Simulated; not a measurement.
Method: DFT PBE, scalar-relativistic, plane waves, PAW. Settings: cutoff 420 eV, Γ-centred meshes spaced at most about 0.3 Å⁻¹, and about 0.25 Å⁻¹ or finer for metals (2π included), Gaussian smearing. No spin polarisation in the final relaxations.

All energies are static (0 K, no zero-point motion). Lower structures may exist.

Question: Order these relaxed structures of HfTe3 by energy, lowest first, with the energy over the lowest of them.
A.

Space group P4mm (No. 99). a = 4.918 Å, b = 4.918 Å, c = 7.838 Å, α = 90.00°, β = 90.00°, γ = 90.00°
| atom | site | symmetry | x | y | z |
| --- | --- | --- | --- | --- | --- |
| Hf | 1a | 4mm | 0.0000 | 0.0000 | 0.6559 |
| Te | 2c | 2mm. | 0.5000 | 0.0000 | 0.8399 |
| Te | 1a | 4mm | 0.0000 | 0.0000 | 0.3209 |

B.

Space group Im-3m (No. 229). a = 6.128 Å, b = 6.128 Å, c = 6.128 Å, α = 90.00°, β = 90.00°, γ = 90.00°
| atom | site | symmetry | x | y | z |
| --- | --- | --- | --- | --- | --- |
| Hf | 2a | m-3m | 0.0000 | 0.0000 | 0.0000 |
| Te | 6b | 4/mm.m | 0.5000 | 0.0000 | 0.0000 |

C.

Space group P2_1/m (No. 11). a = 5.954 Å, b = 3.914 Å, c = 10.594 Å, α = 90.00°, β = 93.75°, γ = 90.00°
```json
{"atom": "Hf", "site": "2e", "symmetry": "m", "x": "0.2690", "y": "0.7500", "z": "0.1610"}
{"atom": "Te", "site": "2e", "symmetry": "m", "x": "0.4697", "y": "0.7500", "z": "0.6813"}
{"atom": "Te", "site": "2e", "symmetry": "m", "x": "0.7560", "y": "0.7500", "z": "0.0495"}
{"atom": "Te", "site": "2e", "symmetry": "m", "x": "0.9548", "y": "0.7500", "z": "0.6806"}
```

Answer: C (0 meV/atom), A (480 meV/atom), B (724 meV/atom). Forms: C P2_1/m; A P4mm; B Im-3m. Counting Te atoms around Hf (those within 1.25 times the shortest such distance or 1.15 times the sum of covalent radii, 1.27 where that leaves under three): C has Hf 8; A has Hf 5; B has Hf 6. C holds Te–Te pairs (shortest 2.89 Å) (bonds between like non-metal atoms; other contacts aren't counted).

Weakly bound directions are ill-defined at this level, which has no dispersion term (P2_1/m, P4mm), and this can change margins and order among such cells. These runs have no spin–orbit coupling, which can matter for Hf and Te. The P2_1/m cell at 30.8 Å³/atom was relaxed from a Materials Project cell. Cells relaxed within their symmetry can be saddle points. Some types were kept out of the candidates beforehand, so the set may lack a known form.

Time and hardware: 3 of the runs behind this (PBE cell relaxation; inputs of 4 to 8 atoms) took 81 s to 14 min of wall time each, on one thread of Arm Neoverse V1. Launch command: `dft run input.yaml --threads 1 --pin off --max-ram 2560MiB --backend cpu --events-out ev --progress --plain --runs-dir out`. The hosts were shared, and the program was a development build.
